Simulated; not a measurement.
Crystal: TiPd2.

```xyz
3
Lattice="-1.6374 1.6374 4.3882 1.6374 -1.6374 4.3882 1.6374 1.6374 -4.3882" Properties=species:S:1:pos:R:3 pbc="T T T"
Pd    0.0000    0.0000    3.0115
Pd    0.0000    0.0000    5.7650
Ti    0.0000    0.0000    0.0000
```

The cell comes from a database or a generator and needn't be the stable form of this composition.

```yaml
Program: an electronic-structure code
Task: relaxation of cell and atoms
Functional: BLYP
Potentials_or_basis: built-in PAW
Cutoff: "420 eV (not typed: the program's choice for these potentials)"
k_mesh: 11 × 11 × 11
Occupations: fermi-dirac, width 0.05 eV
Spin: no spin polarisation
```

At the start: volume 15.69 Å³/atom.

**Question.** Where does the relaxation end?

**Answer.** It ends after 6 steps and the volume is 16.38 Å³/atom (+4.4 %); space group I4/mmm (No. 139, to 0.05 Å).

The path:
| step | energy change (eV) | largest force (eV/Å) | volume (Å³) |
| --- | --- | --- | --- |
| 1 | 0.0000 | 0.0707 | 47.06 |
| 2 | -0.0071 | 0.1441 | 51.14 |
| 3 | -0.0408 | 0.0423 | 49.32 |
| 4 | -0.0413 | 0.0095 | 49.13 |
| 5 | -0.0413 | 0.0042 | 49.14 |
| 6 | -0.0420 | 0.0041 | 49.14 |

Final structure:
```cif
data_structure
_symmetry_space_group_name_H-M 'P 1'
_symmetry_Int_Tables_number 1
_cell_length_a 5.0243
_cell_length_b 5.0243
_cell_length_c 5.0243
_cell_angle_alpha 141.330
_cell_angle_beta 141.330
_cell_angle_gamma 55.839
_cell_volume 49.14
loop_
_atom_site_label
_atom_site_type_symbol
_atom_site_fract_x
_atom_site_fract_y
_atom_site_fract_z
_atom_site_occupancy
Pd1 Pd 0.34446 0.34446 0.00000 1
Pd2 Pd 0.65554 0.65554 0.00000 1
Ti1 Ti 0.00000 0.00000 0.00000 1
```

Caveat: the plane-wave basis is chosen anew once the cell has moved, so the energies of steps on either side of that aren't comparable; the PAW data sets come from PBE, with cores solved anew for the run's functional, which leaves a small shift of forces and pressure.

Timing: the BLYP cell relaxation behind this (3 atoms in its input) took 87 s of wall time on 2 threads of Intel Xeon at 2.5 GHz (Skylake/Cascade Lake), with a peak memory of 0.5 GiB. The command was `dft run input.yaml --threads 2 --pin off --max-ram 5632MiB --backend cpu --events-out ev --progress --plain --runs-dir out`. The host was shared, and the program was a development build.
